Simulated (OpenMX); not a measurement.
# Ta (Im-3m) in OpenMX: further runs

One crystal, Ta, is run at these levels: PBE, LDA; tasks: band structure.

Program: OpenMX 3.8.5. These are calculated values, not measurements. Logs are shortened: lines on timing, memory, paths and dates and some standing lists are left out, and cuts for length are marked.

## 1. Starting point

Symmetry: Im-3m, No. 229, cubic system. Conventional cell: a = 3.303 Å, b = 3.303 Å, c = 3.303 Å, α = 90.00°, β = 90.00°, γ = 90.00°. Ta (site symmetry m-3m) has 8 Ta at 2.86 Å as nearest neighbours.

## 2. Band structure, PBE

Ta.dat reads:

```
System.CurrrentDirectory             ./
System.Name                          Ta
DATA.PATH                            ./DFT_DATA13
level.of.stdout                      1
level.of.fileout                     1
Species.Number                       1
<Definition.of.Atomic.Species
  Ta  Ta7.0-s3p2d2f1         Ta_PBE13
Definition.of.Atomic.Species>

Atoms.Number                         1
Atoms.SpeciesAndCoordinates.Unit     FRAC
<Atoms.SpeciesAndCoordinates
    1  Ta    0.0000000000    0.0000000000    0.0000000000   6.500  6.500
Atoms.SpeciesAndCoordinates>

Atoms.UnitVectors.Unit               Ang
<Atoms.UnitVectors
    -1.6512800000    1.6512800000    1.6512800000
     1.6512800000   -1.6512800000    1.6512800000
     1.6512800000    1.6512800000   -1.6512800000
Atoms.UnitVectors>

scf.XcType                           GGA-PBE
scf.SpinPolarization                 off
scf.ElectronicTemperature            580.226
scf.energycutoff                     400.0
scf.maxIter                          100
scf.EigenvalueSolver                 band
scf.Kgrid                            9 9 9
scf.Mixing.Type                      rmm-diisk
scf.Init.Mixing.Weight               0.05
scf.Min.Mixing.Weight                0.001
scf.Max.Mixing.Weight                0.3
scf.Mixing.History                   25
scf.Mixing.StartPulay                8
scf.criterion                        1.0e-8
scf.stress.tensor                    on
MD.Type                              nomd
Band.dispersion                      on
Band.Nkpath                          6
<Band.kpath
   13   0.000000  0.000000  0.000000    0.500000 -0.500000  0.500000  G H
    9   0.500000 -0.500000  0.500000    0.000000  0.000000  0.500000  H N
    9   0.000000  0.000000  0.500000    0.000000  0.000000  0.000000  N G
   11   0.000000  0.000000  0.000000    0.250000  0.250000  0.250000  G P
   11   0.250000  0.250000  0.250000    0.500000 -0.500000  0.500000  P H
    6   0.250000  0.250000  0.250000    0.000000  0.000000  0.500000  P N
Band.kpath>
```

Potentials or basis: OpenMX 2013 PBE set, Ta7.0-s3p2d2f1, grid cutoff 400 Ry.

The run is started by

```console
$ openmx Ta.dat -nt 1 > Ta.std
```

Ta.out:

```text
Required cutoff energy (Ryd) for 3D-grids = 400.0000
      Used cutoff energy (Ryd) for 3D-grids = 397.3257, 397.3257, 397.3257
  Num. of grids of a-, b-, and c-axes = 28, 28, 28

  Num.Grid1.    28
  Num.Grid2.    28
  Num.Grid3.    28

  Cell_Volume =    121.539840243511 (Bohr^3)
  GridVol     =      0.005536618087 (Bohr^3)
  Cell vectors (bohr) of the grid cell (gtv)
    gtv_a = -0.111445240372,  0.111445240372,  0.111445240372
    gtv_b =  0.111445240372, -0.111445240372,  0.111445240372
    gtv_c =  0.111445240372,  0.111445240372, -0.111445240372
    |gtv_a| =  0.193028818586
    |gtv_b| =  0.193028818586
    |gtv_c| =  0.193028818586

***********************************************************

***********************************************************
                  SCF history at MD= 1
***********************************************************

   SCF=   1  NormRD=  1.000000000000  Uele= -15.678673823343
   SCF=   2  NormRD=  0.414969478398  Uele= -15.696406325111
   SCF=   3  NormRD=  0.386418419528  Uele= -15.715028072049
   SCF=   4  NormRD=  0.254871520372  Uele= -15.799605273934
   SCF=   5  NormRD=  0.170265495827  Uele= -15.848565097577
   SCF=   6  NormRD=  0.115307340920  Uele= -15.876683841978
   SCF=   7  NormRD=  0.079006987538  Uele= -15.892778676200
   SCF=   8  NormRD=  0.054620199437  Uele= -15.901985337612
   SCF=   9  NormRD=  0.002486601738  Uele= -15.915046092607
   SCF=  10  NormRD=  0.000184000111  Uele= -15.914489336368
   SCF=  11  NormRD=  0.000007810477  Uele= -15.914489512397
   SCF=  12  NormRD=  0.000001743995  Uele= -15.914487261850
   SCF=  13  NormRD=  0.000000047774  Uele= -15.914486731970
   SCF=  14  NormRD=  0.000000003579  Uele= -15.914486758677
   SCF=  15  NormRD=  0.000000000407  Uele= -15.914486760354

***********************************************************
        Total energy (Hartree) at MD = 1
***********************************************************

  Uele.        -15.914486760354

  Ukin.         17.949213873062
  UH0.        -959.362653118936
  UH1.           0.005035732918
  Una.         -26.268591327132
  Unl.           3.089868800571
  Uxc0.         -9.497501201290
  Uxc1.         -9.497501201290
  Ucore.       914.728871845809
  Uhub.          0.000000000000
  Ucs.           0.000000000000
  Uzs.           0.000000000000
  Uzo.           0.000000000000
  Uef.           0.000000000000
  UvdW           0.000000000000
  Utot.        -68.853256596288

  Note:
[... 19 lines left out ...]
  (see also PRB 72, 045121(2005) for the energy contributions)

  Chemical potential (Hartree)      -0.237267862411

***********************************************************
           Eigenvalues (Hartree) of SCF KS-eq.
***********************************************************

   Chemical Potential (Hatree) =  -0.23726786241062
   Number of States            =  13.00000000000003
   Eigenvalues
              Up-spin           Down-spin

   kloop=0
   k1=  -0.44444 k2=  -0.44445 k3=  -0.44444

    1   -2.68553156244431  -2.68553156244431
    2   -1.50489840993954  -1.50489840993954
    3   -1.50489827608208  -1.50489827608208
    4   -1.49819231323280  -1.49819231323280
    5   -0.35865049147897  -0.35865049147897
    6   -0.35865034547074  -0.35865034547074
    7   -0.13547588768281  -0.13547588768281
    8   -0.03167695011047  -0.03167695011047
    9   -0.03167484821286  -0.03167484821286
   10    0.13050073494517   0.13050073494517
   11    0.13050356669483   0.13050356669483
   12    0.13181411326224   0.13181411326224
   13    0.59207268283273   0.59207268283273
   [... 13 higher levels ...]

   kloop=1
   k1=  -0.44444 k2=  -0.44445 k3=  -0.33333

    1   -2.68678210977445  -2.68678210977445
    2   -1.50821494600150  -1.50821494600150
    3   -1.50089348901102  -1.50089348901102
    4   -1.48955179325865  -1.48955179325865
    5   -0.33760520040977  -0.33760520040977
    6   -0.32030322752533  -0.32030322752533
    7   -0.22732451535087  -0.22732451535087
    8   -0.11414600651156  -0.11414600651156
    9   -0.02158412098268  -0.02158412098268
   10    0.11777791612006   0.11777791612006
   11    0.14134593525564   0.14134593525564
   12    0.23564515541662   0.23564515541662
   13    0.47472386602800   0.47472386602800
   [... 13 higher levels ...]

   [... 362 further k-points ...]

   kloop=364
   k1=   0.00000 k2=  -0.00000 k3=   0.00000

    1   -2.69227094809014  -2.69227094809014
    2   -1.47565339180656  -1.47565339180656
    3   -1.47565335200787  -1.47565335200787
    4   -1.47550681785448  -1.47550681785448
    5   -0.52616998257322  -0.52616998257322
    6   -0.20974389630929  -0.20974389630929
    7   -0.20839537017129  -0.20839537017129
    8   -0.20839530433284  -0.20839530433284
    9   -0.08724703430992  -0.08724703430992
   10   -0.08724702168224  -0.08724702168224
   11    0.27210305208907   0.27210305208907
   12    0.27219603327487   0.27219603327487
   13    0.27219608092249   0.27219608092249
   [... 13 higher levels ...]

***********************************************************
                   Mulliken populations
***********************************************************

  Total spin moment (muB)   0.000000000

                    Up spin      Down spin     Sum           Diff
      1   Ta      6.500000000  6.500000000  13.000000000   0.000000000

 Sum of MulP: up   =     6.50000 down          =     6.50000
              total=    13.00000 ideal(neutral)=    13.00000

  Decomposed Mulliken populations

    1   Ta          Up spin      Down spin     Sum           Diff
            multiple
  s           0    1.003502639  1.003502639   2.007005278   0.000000000
   sum over m      1.003502639  1.003502639   2.007005278   0.000000000
  s           1    0.379793648  0.379793648   0.759587296   0.000000000
   sum over m      0.379793648  0.379793648   0.759587296   0.000000000
  s           2   -0.009825566 -0.009825566  -0.019651132   0.000000000
   sum over m     -0.009825566 -0.009825566  -0.019651132   0.000000000
   sum over m+mul  1.373470721  1.373470721   2.746941442   0.000000000
  px          0    0.995849265  0.995849265   1.991698531   0.000000000
  py          0    0.995849265  0.995849265   1.991698530   0.000000000
  pz          0    0.995849265  0.995849265   1.991698530   0.000000000
   sum over m      2.987547795  2.987547795   5.975095591   0.000000000
  px          1    0.117641905  0.117641905   0.235283810   0.000000000
  py          1    0.117641925  0.117641925   0.235283850   0.000000000
  pz          1    0.117641808  0.117641808   0.235283615   0.000000000
   sum over m      0.352925638  0.352925638   0.705851276   0.000000000
   sum over m+mul  3.340473433  3.340473433   6.680946867   0.000000000
  d3z^2-r^2   0    0.317831231  0.317831231   0.635662462   0.000000000
  dx^2-y^2    0    0.317831273  0.317831273   0.635662546   0.000000000
  dxy         0    0.370370413  0.370370413   0.740740826   0.000000000
  dxz         0    0.370370548  0.370370548   0.740741096   0.000000000
  dyz         0    0.370370472  0.370370472   0.740740945   0.000000000
   sum over m      1.746773938  1.746773938   3.493547875   0.000000000
  d3z^2-r^2   1   -0.023111025 -0.023111025  -0.046222049   0.000000000
  dx^2-y^2    1   -0.023111131 -0.023111131  -0.046222262   0.000000000
  dxy         1   -0.016155650 -0.016155650  -0.032311301   0.000000000
  dxz         1   -0.016155675 -0.016155675  -0.032311351   0.000000000
  dyz         1   -0.016155670 -0.016155670  -0.032311341   0.000000000
   sum over m     -0.094689152 -0.094689152  -0.189378304   0.000000000
   sum over m+mul  1.652084786  1.652084786   3.304169571   0.000000000
  f5z^2-3r^2  0    0.010880976  0.010880976   0.021761953   0.000000000
  f5xz^2-xr^2 0    0.023556948  0.023556948   0.047113895   0.000000000
  f5yz^2-yr^2 0    0.023556937  0.023556937   0.047113874   0.000000000
  fzx^2-zy^2  0    0.031162524  0.031162524   0.062325049   0.000000000
  fxyz        0    0.007840554  0.007840554   0.015681109   0.000000000
  fx^3-3*xy^2 0    0.018486567  0.018486567   0.036973135   0.000000000
  f3yx^2-y^3  0    0.018486553  0.018486553   0.036973106   0.000000000
   sum over m      0.133971060  0.133971060   0.267942120   0.000000000
   sum over m+mul  0.133971060  0.133971060   0.267942120   0.000000000

***********************************************************
       xyz-coordinates (Ang) and forces (Hartree/Bohr)
***********************************************************

<coordinates.forces
  1
    1    Ta     0.00000   0.00000   0.00000  -0.000000000000 -0.000000000000  0.000000000000
coordinates.forces>

***********************************************************
       Fractional coordinates of the final structure
***********************************************************

     1     Ta     0.00000000000000   0.00000000000000   0.00000000000000
```

Run time: 73 s. Hardware: 1 thread of Arm Neoverse V1, shared host; peak memory 0.55 GiB.

Results:

```yaml
Free_energy: -1873.6114 eV
Pressure: 3.6 GPa
Band_gap_along_the_path: none (metal or under the smearing width)
```

Levels at the corners of the path, in eV from the Fermi level:
```tsv
point	band 4	band 5	band 6	band 7	band 8	band 9
Γ	-33.69	-7.86	0.75	0.79	0.79	4.08
H	-34.49	-3.81	-3.81	6.90	6.94	6.94
N	-33.70	-4.36	-1.50	1.38	3.96	4.98
Γ	-33.69	-7.86	0.75	0.79	0.79	4.08
P	-34.25	-1.30	-1.28	-1.28	5.12	5.12
H|P	-34.49	-3.81	-3.81	6.90	6.94	6.94
N	-33.70	-4.36	-1.50	1.38	3.96	4.98
```

Caveat: spin-orbit coupling is left out, which moves the levels of the heavy elements; the basis of atomic orbitals isn't converged, which shifts pressures, moduli and gaps.

## 3. Band structure, LDA

Ta.dat, as its differences from that of step 2:

```diff
@@ -7,3 +7,3 @@
 <Definition.of.Atomic.Species
-  Ta  Ta7.0-s3p2d2f1         Ta_PBE13
+  Ta  Ta7.0-s3p2d2f1         Ta_CA13
 Definition.of.Atomic.Species>
@@ -23,3 +23,3 @@
 
-scf.XcType                           GGA-PBE
+scf.XcType                           LDA
 scf.SpinPolarization                 off
```

Potentials or basis: OpenMX 2013 LDA set, Ta7.0-s3p2d2f1, grid cutoff 400 Ry.

The run is started by

```console
$ openmx Ta.dat -nt 1 > Ta.std
```

Ta.out:

```text
Required cutoff energy (Ryd) for 3D-grids = 400.0000
      Used cutoff energy (Ryd) for 3D-grids = 397.3257, 397.3257, 397.3257
  Num. of grids of a-, b-, and c-axes = 28, 28, 28

  Num.Grid1.    28
  Num.Grid2.    28
  Num.Grid3.    28

  Cell_Volume =    121.539840243511 (Bohr^3)
  GridVol     =      0.005536618087 (Bohr^3)
  Cell vectors (bohr) of the grid cell (gtv)
    gtv_a = -0.111445240372,  0.111445240372,  0.111445240372
    gtv_b =  0.111445240372, -0.111445240372,  0.111445240372
    gtv_c =  0.111445240372,  0.111445240372, -0.111445240372
    |gtv_a| =  0.193028818586
    |gtv_b| =  0.193028818586
    |gtv_c| =  0.193028818586

***********************************************************

***********************************************************
                  SCF history at MD= 1
***********************************************************

   SCF=   1  NormRD=  1.000000000000  Uele= -15.870000819948
   SCF=   2  NormRD=  0.393258354789  Uele= -15.886569626712
   SCF=   3  NormRD=  0.365814508546  Uele= -15.903562995913
   SCF=   4  NormRD=  0.237894748680  Uele= -15.982366908585
   SCF=   5  NormRD=  0.157783781555  Uele= -16.026836009032
   SCF=   6  NormRD=  0.106409166915  Uele= -16.051861429818
[... 143 lines left out ...]
  px          0    0.995059341  0.995059341   1.990118681   0.000000000
  py          0    0.995059342  0.995059342   1.990118684   0.000000000
  pz          0    0.995059341  0.995059341   1.990118681   0.000000000
   sum over m      2.985178023  2.985178023   5.970356046   0.000000000
  px          1    0.108080410  0.108080410   0.216160820   0.000000000
  py          1    0.108080506  0.108080506   0.216161011   0.000000000
  pz          1    0.108080317  0.108080317   0.216160634   0.000000000
   sum over m      0.324241233  0.324241233   0.648482466   0.000000000
   sum over m+mul  3.309419256  3.309419256   6.618838512   0.000000000
  d3z^2-r^2   0    0.318987034  0.318987034   0.637974068   0.000000000
  dx^2-y^2    0    0.318987057  0.318987057   0.637974114   0.000000000
  dxy         0    0.378584248  0.378584248   0.757168497   0.000000000
  dxz         0    0.378584409  0.378584409   0.757168817   0.000000000
  dyz         0    0.378584291  0.378584291   0.757168582   0.000000000
   sum over m      1.773727039  1.773727039   3.547454079   0.000000000
  d3z^2-r^2   1   -0.020122701 -0.020122701  -0.040245401   0.000000000
  dx^2-y^2    1   -0.020122805 -0.020122805  -0.040245609   0.000000000
  dxy         1   -0.013993670 -0.013993670  -0.027987341   0.000000000
  dxz         1   -0.013993695 -0.013993695  -0.027987390   0.000000000
  dyz         1   -0.013993689 -0.013993689  -0.027987379   0.000000000
   sum over m     -0.082226560 -0.082226560  -0.164453119   0.000000000
   sum over m+mul  1.691500480  1.691500480   3.383000959   0.000000000
  f5z^2-3r^2  0    0.010096073  0.010096073   0.020192146   0.000000000
  f5xz^2-xr^2 0    0.022007162  0.022007162   0.044014325   0.000000000
  f5yz^2-yr^2 0    0.022007165  0.022007165   0.044014330   0.000000000
  fzx^2-zy^2  0    0.029153815  0.029153815   0.058307631   0.000000000
  fxyz        0    0.008269824  0.008269824   0.016539648   0.000000000
  fx^3-3*xy^2 0    0.017242737  0.017242737   0.034485473   0.000000000
  f3yx^2-y^3  0    0.017242726  0.017242726   0.034485452   0.000000000
   sum over m      0.126019503  0.126019503   0.252039006   0.000000000
   sum over m+mul  0.126019503  0.126019503   0.252039006   0.000000000

***********************************************************
       xyz-coordinates (Ang) and forces (Hartree/Bohr)
***********************************************************

<coordinates.forces
  1
    1    Ta     0.00000   0.00000   0.00000  -0.000000000000  0.000000000000 -0.000000000000
coordinates.forces>

***********************************************************
       Fractional coordinates of the final structure
***********************************************************

     1     Ta     0.00000000000000   0.00000000000000   0.00000000000000
```

Run time: 71 s. Hardware: 1 thread of Arm Neoverse V1, shared host; peak memory 0.55 GiB.

What came out:

```
Free energy             : -1872.1025 eV
Pressure                : -9.9 GPa
Band gap along the path : none (metal or under the smearing width)
```

Levels at the corners of the path, in eV from the Fermi level:
| point | band 3 | band 4 | band 5 | band 6 | band 7 | band 8 | band 9 | band 10 |
| --- | --- | --- | --- | --- | --- | --- | --- | --- |
| Γ | -33.67 | -33.67 | -7.85 | 0.70 | 0.70 | 0.70 | 4.03 | 4.03 |
| H | -34.47 | -34.47 | -3.80 | -3.80 | 6.88 | 6.88 | 6.88 | 8.31 |
| N | -34.04 | -33.68 | -4.37 | -1.56 | 1.50 | 3.90 | 4.91 | 7.82 |
| Γ | -33.67 | -33.67 | -7.85 | 0.70 | 0.70 | 0.70 | 4.03 | 4.03 |
| P | -34.23 | -34.23 | -1.28 | -1.28 | -1.28 | 5.05 | 5.05 | 6.96 |
| H|P | -34.47 | -34.47 | -3.80 | -3.80 | 6.88 | 6.88 | 6.88 | 8.31 |
| N | -34.04 | -33.68 | -4.37 | -1.56 | 1.50 | 3.90 | 4.91 | 7.82 |

Caveat: spin-orbit coupling is left out, which moves the levels of the heavy elements; the basis of atomic orbitals isn't converged, which shifts pressures, moduli and gaps.
